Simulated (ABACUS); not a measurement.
# CrB2 (P6/mmm) in ABACUS: equation of state

Aim: energy against volume of CrB2 in PBEsol, for its equilibrium volume and stiffness.

Everything below comes from runs of ABACUS 3.10.1. Logs are shortened: lines on timing, memory, paths and dates and some standing lists are left out, and cuts for length are marked.

## 1. The structure

Symmetry: P6/mmm, No. 191, hexagonal system. The conventional cell has a = 2.970 Å, b = 2.970 Å, c = 3.070 Å, α = 90.00°, β = 90.00°, γ = 120.00°. Cr (site symmetry 6/mmm) is surrounded by 12 B at 2.30 Å. Around B (site symmetry -6m2) lie 3 B at 1.71 Å.

## 2. Equation of state, PBEsol, collinear spin, ferromagnetic start, 7.35 Å³/atom (volume scaled by 0.94)

Input file INPUT:

```
INPUT_PARAMETERS
suffix              CrB2
calculation         scf
basis_type          pw
pseudo_dir          ./
symmetry            1
dft_functional      pbesol
ecutwfc             95
pseudo_rcut         7
nspin               2
nbands              16
ks_solver           dav
smearing_method     fd
smearing_sigma      0.00367493
scf_thr             1e-08
scf_nmax            100
mixing_type         broyden
mixing_beta         0.4
cal_force           1
cal_stress          1
kpar                4
```

Input file STRU:

```
ATOMIC_SPECIES
Cr 51.9961 Cr.upf
B 10.8100 B.upf

LATTICE_CONSTANT
1.8897261246

LATTICE_VECTORS
2.9093707429 0.0000000000 0.0000000000
-1.4546853714 2.5195889723 0.0000000000
0.0000000000 0.0000000000 3.0073293538

ATOMIC_POSITIONS
Direct

Cr
0.0
1
0.0000000000 0.0000000000 0.0000000000 1 1 1 mag 3

B
0.0
2
0.6666666667 0.3333333333 0.5000000000 1 1 1 mag 0
0.3333333333 0.6666666667 0.5000000000 1 1 1 mag 0
```

Input file KPT:

```
K_POINTS
0
Gamma
10 10 9 0 0 0
```

Potentials or basis: PseudoDojo NC SR 0.4.1 PBEsol standard, plane waves.

Started as:

```sh
$ OMP_NUM_THREADS=1 mpirun -np 4 abacus > log
```

running log:

```text
ABACUS v3.10.1

               Atomic-orbital Based Ab-initio Computation at UStc

 ------------------------------------------------------------------------------------

 READING GENERAL INFORMATION
                           global_out_dir = OUT.CrB2/
                           global_in_card = INPUT
                               pseudo_dir = ./
                              orbital_dir =
                                    DSIZE = 4
                                    GSIZE = 1

 READING UNITCELL INFORMATION
                                    ntype = 2
                  lattice constant (Bohr) = 1.88973
              lattice constant (Angstrom) = 1

 READING ATOM TYPE 1
                               atom label = Cr
                      L=0, number of zeta = 1
                      L=1, number of zeta = 1
                      L=2, number of zeta = 1
             number of atom for this type = 1
               magnetization of element 1 = 3

 READING ATOM TYPE 2
                               atom label = B
                      L=0, number of zeta = 1
                      L=1, number of zeta = 1
                      L=2, number of zeta = 1
             number of atom for this type = 2
               magnetization of element 2 = 0

                        TOTAL ATOM NUMBER = 3
DIRECT COORDINATES
    atom                   x                   y                   z     mag                  vx                  vy                  vz
taud_Cr1            0.0000000000        0.0000000000        0.0000000000  3.0000        0.0000000000        0.0000000000        0.0000000000
taud_B1            0.6666666667        0.3333333333        0.5000000000  0.0000        0.0000000000        0.0000000000        0.0000000000
taud_B2            0.3333333333        0.6666666667        0.5000000000  0.0000        0.0000000000        0.0000000000        0.0000000000

                          Volume (Bohr^3) = 148.767
                             Volume (A^3) = 22.045

 Lattice vectors: (Cartesian coordinate: in unit of a_0)
             +2.90937                  +0                  +0
             -1.45469            +2.51959                  +0
                   +0                  +0            +3.00733
 Reciprocal vectors: (Cartesian coordinate: in unit of 2 pi/a_0)
            +0.343717           +0.198445                  -0
                   -0            +0.39689                  -0
                   +0                  -0           +0.332521
 The esolver type has been set to : ksdft_pw

                PAO radial cut off (Bohr) = 7

 Read in pseudopotential file is Cr.upf
                     pseudopotential type = NC
          exchange-correlation functional = PBESOL
                 nonlocal core correction = 1
                        valence electrons = 14
                                     lmax = 2
                           number of zeta = 4
                     number of projectors = 6
                           L of projector = 0
[... 5 lines left out ...]
                PAO radial cut off (Bohr) = 7

 Read in pseudopotential file is B.upf
                     pseudopotential type = NC
          exchange-correlation functional = PBESOL
                 nonlocal core correction = 1
                        valence electrons = 3
                                     lmax = 1
                           number of zeta = 2
                     number of projectors = 4
                           L of projector = 0
                           L of projector = 0
                           L of projector = 1
                           L of projector = 1
     initial pseudo atomic orbital number = 18
 The readin total magnetization is 3

 SETUP THE ELECTRONS NUMBER
            electron number of element Cr = 14
      total electron number of element Cr = 14
             electron number of element B = 3
       total electron number of element B = 6
            AUTOSET number of electrons:  = 20
                           occupied bands = 10
                                   NBANDS = 16
                                   NLOCAL = 27

%%%%%%%%%%%%%%%%%%%%%%%%%%%%%%%%%%%%%%%%%%%%%%%%%%%%%%%%%%%%%%%%%%%%%%%%%%%%%%%%%%%%%%%%%%%%%%%%%%%%%%%%%%
 Warning: the number of valence electrons in pseudopotential > 6 for Cr: [Ar] 3d5 4s1
 Pseudopotentials with additional electrons can yield (more) accurate outcomes, but may be less efficient.
 If you're confident that your chosen pseudopotential is appropriate, you can safely ignore this warning.
%%%%%%%%%%%%%%%%%%%%%%%%%%%%%%%%%%%%%%%%%%%%%%%%%%%%%%%%%%%%%%%%%%%%%%%%%%%%%%%%%%%%%%%%%%%%%%%%%%%%%%%%%%

 SETUP THE PLANE WAVE BASIS
 energy cutoff for charge/potential (unit:Ry) = 380
            fft grid for charge/potential = [ 36, 36, 36 ]
                        fft grid division = [ 1, 1, 1 ]
        big fft grid for charge/potential = [ 36, 36, 36 ]
                                     nbxx = 46656
                                     nrxx = 46656

 SETUP PLANE WAVES FOR CHARGE/POTENTIAL
                    number of plane waves = 18659
                         number of sticks = 793

[... 60 lines left out ...]
                                       S4 = 0
                                       S6 = 2
               POINT GROUP IN SPACE GROUP = D_6h

 SETUP K-POINTS
                                    nspin = 2
                   Input type of k points = Monkhorst-Pack(Gamma)
                                   nkstot = 900
                       right hand lattice = 1
(for reciprocal lattice: )
                             BRAVAIS TYPE = 4
                     BRAVAIS LATTICE NAME = 04. Hexagonal cell
                                    ibrav = 4
                       right hand lattice = 1
(for k-lattice: )
                             BRAVAIS TYPE = 4
                     BRAVAIS LATTICE NAME = 04. Hexagonal cell
                                    ibrav = 4
                       right hand lattice = 1
                        ROTATION MATRICES = 24
                               nkstot_ibz = 70
K-POINTS REDUCTION ACCORDING TO SYMMETRY
     IBZ    DIRECT_X    DIRECT_Y    DIRECT_Z  WEIGHT  ibz2bz
       1  0.00000000  0.00000000  0.00000000  0.0011       0
       2 -0.10000000  0.10000000  0.00000000  0.0067       1
       3 -0.20000000  0.20000000  0.00000000  0.0067       2
       4 -0.30000000  0.30000000  0.00000000  0.0067       3
       5 -0.40000000  0.40000000  0.00000000  0.0067       4
       6  0.50000000  0.50000000  0.00000000  0.0033       5
[... 22 lines left out ...]
      29  0.00000000  0.00000000  0.22222222  0.0022     200
      30 -0.10000000  0.10000000  0.22222222  0.0133     201
[... 40 further k points ...]

                               nkstot now = 70
[... K-POINTS DIRECT COORDINATES: 70 rows ...]

           k-point number in this process = 18
       minimum distributed K point number = 17
[... stars of the k points ...]
                             nks(nspin=2) = 36
                          nkstot(nspin=2) = 140

[... K-POINTS CARTESIAN COORDINATES: 36 rows ...]

[... K-POINTS DIRECT COORDINATES: 36 rows ...]

 SETUP PLANE WAVES FOR WAVE FUNCTIONS
     energy cutoff for wavefunc (unit:Ry) = 95
              fft grid for wave functions = [ 36, 36, 36 ]
                    number of plane waves = 3247
                         number of sticks = 253

 PARALLEL PW FOR WAVE FUNCTIONS
     PROC   COLUMNS(POT)             PW
        1            253           3247
 --------------- sum -------------------
        1            253           3247

 SETUP NONLOCAL PSEUDOPOTENTIALS IN PLANE WAVE BASIS
 Cr non-local projectors:
 projector 1 L=0
 projector 2 L=0
 projector 3 L=1
 projector 4 L=1
 projector 5 L=2
 projector 6 L=2
 B non-local projectors:
 projector 1 L=0
 projector 2 L=0
 projector 3 L=1
 projector 4 L=1
      TOTAL NUMBER OF NONLOCAL PROJECTORS = 34

 Init Non-Local PseudoPotential table :
 Init Non-Local-Pseudopotential done.

                                     npwx = 2351

 Make real space PAO into reciprocal space.
       max mesh points in Pseudopotential = 701
     dq(describe PAO in reciprocal space) = 0.01
                                    max q = 1174

 number of pseudo atomic orbitals for Cr is 4
WARNING: norm of atomic wavefunction # 3 of atomic type Cr is 0.999203, renormalized
WARNING: norm of atomic wavefunction # 4 of atomic type Cr is 0.990419, renormalized

 number of pseudo atomic orbitals for B is 2
WARNING: norm of atomic wavefunction # 1 of atomic type B is 0.999867, renormalized
WARNING: norm of atomic wavefunction # 2 of atomic type B is 0.997368, renormalized

 -------------------------------------------
 SELF-CONSISTENT
 -------------------------------------------
                                 init_chg = atomic

 PW ALGORITHM --------------- ION=   1  ELEC=   1--------------------------------
          total magnetism (Bohr mag/cell) = 1.07424
       absolute magnetism (Bohr mag/cell) = 1.14166
                        nelec for spin up = 10.5371
                      nelec for spin down = 9.46288
[... 209 lines left out ...]
 Density error is 5.76032432216e-09
                          Error Threshold = 2.34038619414e-10
----------------------------------------------------------
     Energy           Rydberg                 eV
----------------------------------------------------------
 E_KohnSham     -189.6331060844      -2580.0907721866
 E_KS(sigma->0) -189.6325098429      -2580.0826599051
 E_Harris       -189.6333176581      -2580.0936507945
 E_band         -8.6011531341        -117.0246919939
 E_one_elec     -62.5211509325       -850.6438982001
 E_Hartree      43.4284367329        590.8741947998
 E_xc           -31.3314434202       -426.2861570799
 E_Ewald        -139.2077559816      -1894.0186871433
 E_entropy(-TS) -0.0011924830        -0.0162245631
 E_descf        0.0000000000         0.0000000000
 E_exx          0.0000000000         0.0000000000
 E_Fermi        1.3034714571         17.7346389963
----------------------------------------------------------

 charge density convergence is achieved
 final etot is -2580.0907722 eV
 EFERMI = 17.734638996 eV

 STATE ENERGY(eV) AND OCCUPATIONS    NSPIN == 2
SPIN UP :
 1/18 kpoint (Cartesian) = 0.0000 0.0000 0.0000 (2351 pws)
       1       -54.6376     0.00111111
       2       -26.1874     0.00111111
       3       -26.0327     0.00111111
       4       -26.0327     0.00111111
       5        2.44642     0.00111111
       6        13.5982     0.00111111
[... 8 lines left out ...]
      15        23.1071    2.40480e-50
      16        25.4245    1.78952e-70
[... 76 lines left out ...]
       3       -26.1536     0.00333333
       4       -26.0853     0.00333333
       5        6.76008     0.00333333
       6        7.11076     0.00333333
[... 8 lines left out ...]
      15        25.3272    3.75397e-69
      16        25.5881    2.03687e-71

[... levels at 30 further k points ...]

------------------------------------------------------------------------------------------
 TOTAL-FORCE (eV/Angstrom)
------------------------------------------------------------------------------------------
                       Cr1         0.0000000000         0.0000000000         0.0000000000
                        B1         0.0000000000         0.0000000000         0.0000000000
                        B2         0.0000000000         0.0000000000         0.0000000000
------------------------------------------------------------------------------------------

----------------------------------------------------------------
 TOTAL-STRESS (KBAR)
----------------------------------------------------------------
        95.5575313769        -0.0000000019         0.0000000000
        -0.0000000019        95.5575313829         0.0000000000
         0.0000000000         0.0000000000         1.0858818462
----------------------------------------------------------------
 TOTAL-PRESSURE: 64.066982 KBAR

 --------------------------------------------
 !FINAL_ETOT_IS -2580.0907721866465181 eV
 --------------------------------------------
```

Run time: 23 s. Hardware: 4 MPI ranks of Intel Xeon 6975P-C (Granite Rapids), shared host; peak memory 0.4 GiB.

What came out:

```yaml
Free_energy: -2580.0908 eV
Pressure: 6.4 GPa
Band_gap_on_the_k_mesh: none (metal or under the smearing width)
Net_moment: 1.02 μB per cell
Absolute_moment: 1.07 μB per cell
```

Caveat: a cell with one magnetic atom can't hold antiferromagnetic order, which such compounds often take.

## 3. Equation of state, PBEsol, collinear spin, ferromagnetic start, 7.50 Å³/atom (volume scaled by 0.96)

INPUT is that of step 2.

Edit STRU of step 2 so:

```diff
@@ -8,5 +8,5 @@
 LATTICE_VECTORS
-2.9093707429 0.0000000000 0.0000000000
--1.4546853714 2.5195889723 0.0000000000
-0.0000000000 0.0000000000 3.0073293538
+2.9298599443 0.0000000000 0.0000000000
+-1.4649299722 2.5373331413 0.0000000000
+0.0000000000 0.0000000000 3.0285084273
```

KPT is that of step 2.

Potentials or basis: PseudoDojo NC SR 0.4.1 PBEsol standard, plane waves.

Started as:

```sh
$ OMP_NUM_THREADS=1 mpirun -np 4 abacus > log
```

Wall time 22 s (4 MPI ranks of Intel Xeon 6975P-C (Granite Rapids), shared host); peak memory 0.4 GiB.

It converged, with:

* Free energy: -2580.1009 eV
* Pressure: 0.6 GPa
* Band gap on the k mesh: none (metal or under the smearing width)
* Net moment: 1.14 μB per cell
* Absolute moment: 1.21 μB per cell

Caveat: a cell with one magnetic atom can't hold antiferromagnetic order, which such compounds often take.

(Continued in part 2 of 2.)
